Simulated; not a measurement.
These are results of an electronic-structure code, DFT PBE, scalar-relativistic, plane waves, PAW, not measurements. Settings: cutoff 420 eV, Γ-centred meshes spaced at most about 0.3 Å⁻¹, and about 0.25 Å⁻¹ or finer for metals (2π included), Gaussian smearing. Collinear spin in cells that started with moments and kept them past the coarse steps, no spin elsewhere.

All energies are static (0 K, no zero-point motion).

Compare these two cells of TiSe₂, each relaxed at this level.

A. (site moments Ti 0.5 μB)

```cif
data_structure
_symmetry_space_group_name_H-M 'Fmmm'
_symmetry_Int_Tables_number 69
_cell_length_a 6.8558
_cell_length_b 6.9349
_cell_length_c 7.6609
_cell_angle_alpha 90.000
_cell_angle_beta 90.000
_cell_angle_gamma 90.000
_cell_volume 364.23
loop_
_atom_site_label
_atom_site_type_symbol
_atom_site_symmetry_multiplicity
_atom_site_Wyckoff_symbol
_atom_site_fract_x
_atom_site_fract_y
_atom_site_fract_z
_atom_site_occupancy
Ti1 Ti 4 b 0.50000 0.00000 0.00000 1
Se1 Se 8 e 0.75000 0.75000 0.00000 1
```

B. (no spin)

```cif
data_structure
_symmetry_space_group_name_H-M 'I4/mmm'
_symmetry_Int_Tables_number 139
_cell_length_a 4.8719
_cell_length_b 4.8719
_cell_length_c 7.5233
_cell_angle_alpha 90.000
_cell_angle_beta 90.000
_cell_angle_gamma 90.000
_cell_volume 178.57
loop_
_atom_site_label
_atom_site_type_symbol
_atom_site_symmetry_multiplicity
_atom_site_Wyckoff_symbol
_atom_site_fract_x
_atom_site_fract_y
_atom_site_fract_z
_atom_site_occupancy
Ti1 Ti 2 a 0.00000 0.00000 0.00000 1
Se1 Se 4 c 0.50000 0.00000 0.00000 1
```

**Question.** Which magnetic state is lower, and by how much?

**Answer.** A is lower, by 13 meV/atom. The two are one arrangement of atoms in two magnetic states, so this is the energy between those states, with the strain that each brings. A has space group Fmmm (No. 69), 30.4 Å³/atom and no gap on its mesh; B has space group I4/mmm (No. 139), 29.8 Å³/atom and no gap. Both come from invented guesses. A third cell relaxed alike, in P-3m1 (a cell from COD that may be a prediction), lies 0.83 eV/atom below the lower of the two.

For metals, differences of a few meV/atom aren't resolved. Weakly bound directions are ill-defined at this level, which has no dispersion term (Fmmm, I4/mmm), and this can change margins and order among such cells. The magnetic state reached may not be the lowest. Cells relaxed within their symmetry can be saddle points.

Timing: 3 of the runs behind this (PBE cell relaxation; inputs of 3 atoms) took 1.7 to 33 min of wall time each, on one thread of Arm Neoverse N1. Launch command: `dft run input.yaml --threads 1 --pin off --max-ram 2560MiB --backend cpu --events-out ev --progress --plain --runs-dir out`. The hosts were shared with other jobs. The program was a development build.
